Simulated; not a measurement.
**NaCd16Te16: course of a relaxation**

Level of theory: DFT PBE, scalar-relativistic, plane waves, PAW. Settings: 420 eV cutoff, 2×2×2 k-mesh, shifted by half a step, Gaussian smearing of 0.01 eV, collinear spin.

What was changed: Na interstitial, charge +0, atoms relaxed at the host's cell.

Spin-orbit coupling is left out, which matters for the bands and energies of heavy elements.

In a supercell of 33 atoms the defect feels its periodic images, and the cell reads as a metal on the mesh, so a level in the gap can't be told from a carrier in the bands.

Command:

```bash
dft run input.yaml --threads 4 --pin off --max-ram 10240MiB --backend cpu --events-out ev --progress --plain --runs-dir out
```

Input:

```yaml
crystal:
  lattice:
    - [6.6192623098, -6.6192623098, 6.6192623098]
    - [-6.6192623098, 6.6192623098, 6.6192623098]
    - [-6.6192623098, -6.6192623098, -6.6192623098]
  atoms:
    - { symbol: Cd, position: [0.2422322307, -0.0056144258, 0.7538570295], spin: 0.091 }
    - { symbol: Cd, position: [0.5, 0.0, 0.5] }
    - { symbol: Cd, position: [0.7469361705, 0.0046657356, 0.2422318726], spin: 0.091 }
    - { symbol: Cd, position: [-0.0085120455, 0.2387665929, 0.7427607318], spin: 0.091 }
    - { symbol: Cd, position: [0.2338090075, 0.2318227539, 0.4915166675], spin: 0.091 }
    - { symbol: Cd, position: [0.0, 0.0, 0.0] }
    - { symbol: Cd, position: [0.75, 0.5, 0.75] }
    - { symbol: Cd, position: [0.5, 0.25, 0.25] }
    - { symbol: Cd, position: [0.75, 0.25, 0.0] }
    - { symbol: Cd, position: [0.0, 0.5, 0.5] }
    - { symbol: Cd, position: [0.5, 0.75, 0.75] }
    - { symbol: Cd, position: [0.25, 0.5, 0.25] }
    - { symbol: Cd, position: [0.747098505, 0.7519371657, 0.5083113849], spin: 0.091 }
    - { symbol: Cd, position: [0.5, 0.5, 0.0] }
    - { symbol: Cd, position: [-0.0017326624, 0.7508461634, 0.2556059862], spin: 0.091 }
    - { symbol: Cd, position: [0.25, 0.75, 0.0] }
    - { symbol: Te, position: [0.2469889351, 0.00061439, 0.498162404], spin: 0.091 }
    - { symbol: Te, position: [0.5, 0.0, 0.25] }
    - { symbol: Te, position: [0.75, 0.0, 0.0] }
    - { symbol: Te, position: [0.0009850037, 0.2398363482, 0.5030587467], spin: 0.091 }
    - { symbol: Te, position: [0.25, 0.25, 0.25] }
    - { symbol: Te, position: [-0.0004845161, 0.0042120525, 0.7475828474], spin: 0.091 }
    - { symbol: Te, position: [0.75, 0.5, 0.5] }
    - { symbol: Te, position: [0.5, 0.25, 0.0] }
    - { symbol: Te, position: [0.75, 0.25, 0.75] }
    - { symbol: Te, position: [0.0, 0.5, 0.25] }
    - { symbol: Te, position: [0.5, 0.75, 0.5] }
    - { symbol: Te, position: [0.25, 0.5, 0.0] }
    - { symbol: Te, position: [0.7436573432, 0.7505539755, 0.2434865895], spin: 0.091 }
    - { symbol: Te, position: [0.5, 0.5, 0.75] }
    - { symbol: Te, position: [0.0, 0.75, 0.0] }
    - { symbol: Te, position: [0.25, 0.75, 0.75] }
    - { symbol: Na, position: [-0.0047779518, 0.0038789577, 0.5063825332], spin: 0.091 }
  host:
    lattice:
      - [0.0, 3.3096311549, 3.3096311549]
      - [3.3096311549, 0.0, 3.3096311549]
      - [3.3096311549, 3.3096311549, 0.0]
    atoms:
      - { symbol: Cd, position: [0.0, 0.0, 0.0] }
      - { symbol: Te, position: [0.25, 0.25, 0.25] }
basis:
  ecutwfc: 420
  xc_grid: 2
kpoints:
  mp_grid: { grid: [2, 2, 2], shift: [0.5, 0.5, 0.5] }
hamiltonian:
  xc: pbe
scf:
  occupations: { method: gaussian, width: 0.01 }
output:
  forces: true
  stress: false
  eigenvalues: true
  populations: true
  charged_corrections:
    defect_position: [0.0, 0.0, 0.5]
    epsilon: [[12.6022, 0.0, 0.0], [0.0, 12.6022, 0.0], [0.0, 0.0, 12.6022]]
magnetization:
  spin_polarized: true
relax:
  adjacent_minimum: "off"
  f_tol: 0.025
  max_steps: 45
```

F is the free energy.

Steps:

```tsv
step	F − F(1) (eV)	largest force component (eV/Å)
1	0.0000	1.316
2	-0.6292	0.152
3	-0.6743	0.011
4	-0.6743	0.011
```

Relaxed structure:

```yaml
crystal:
  lattice:
    - [6.61926, -6.61926, 6.61926]
    - [-6.61926, 6.61926, 6.61926]
    - [-6.61926, -6.61926, -6.61926]
  atoms:
    - { symbol: Cd, position: [0.25365, 0.99924, 0.75550] }
    - { symbol: Cd, position: [0.50741, 0.99941, 0.49975] }
    - { symbol: Cd, position: [0.74315, 0.99943, 0.24376] }
    - { symbol: Cd, position: [0.99796, 0.25403, 0.75524] }
    - { symbol: Cd, position: [0.25264, 0.25352, 0.49920] }
    - { symbol: Cd, position: [0.99915, 0.99929, 0.00961] }
    - { symbol: Cd, position: [0.74849, 0.49947, 0.74986] }
    - { symbol: Cd, position: [0.49849, 0.24921, 0.24990] }
    - { symbol: Cd, position: [0.74854, 0.24938, 0.99985] }
    - { symbol: Cd, position: [0.99882, 0.50847, 0.49980] }
    - { symbol: Cd, position: [0.49825, 0.74869, 0.74976] }
    - { symbol: Cd, position: [0.24876, 0.49975, 0.24980] }
    - { symbol: Cd, position: [0.74274, 0.74346, 0.49988] }
    - { symbol: Cd, position: [0.48949, 0.49003, 0.99036] }
    - { symbol: Cd, position: [0.99782, 0.74384, 0.24459] }
    - { symbol: Cd, position: [0.24857, 0.74895, 0.99984] }
    - { symbol: Te, position: [0.25493, 0.99891, 0.49982] }
    - { symbol: Te, position: [0.49648, 0.99921, 0.24843] }
    - { symbol: Te, position: [0.74734, 0.99913, 0.99702] }
    - { symbol: Te, position: [0.99799, 0.25597, 0.49971] }
    - { symbol: Te, position: [0.24998, 0.25095, 0.24927] }
    - { symbol: Te, position: [0.99826, 0.99885, 0.75698] }
    - { symbol: Te, position: [0.74743, 0.49691, 0.49979] }
    - { symbol: Te, position: [0.50067, 0.25016, 0.00202] }
    - { symbol: Te, position: [0.74739, 0.25055, 0.75099] }
    - { symbol: Te, position: [0.99864, 0.49732, 0.24848] }
    - { symbol: Te, position: [0.49633, 0.74824, 0.50006] }
    - { symbol: Te, position: [0.24938, 0.50098, 0.00163] }
    - { symbol: Te, position: [0.74109, 0.74239, 0.24280] }
    - { symbol: Te, position: [0.50000, 0.50051, 0.74989] }
    - { symbol: Te, position: [0.99869, 0.74784, 0.99802] }
    - { symbol: Te, position: [0.24988, 0.74845, 0.75125] }
    - { symbol: Na, position: [0.99779, 0.99898, 0.50009] }
```

The run converged. It took 6.7 min on 4 threads of Intel(R) Xeon(R) 6975P-C (Granite Rapids), on a shared host, peak memory 7.5 GiB.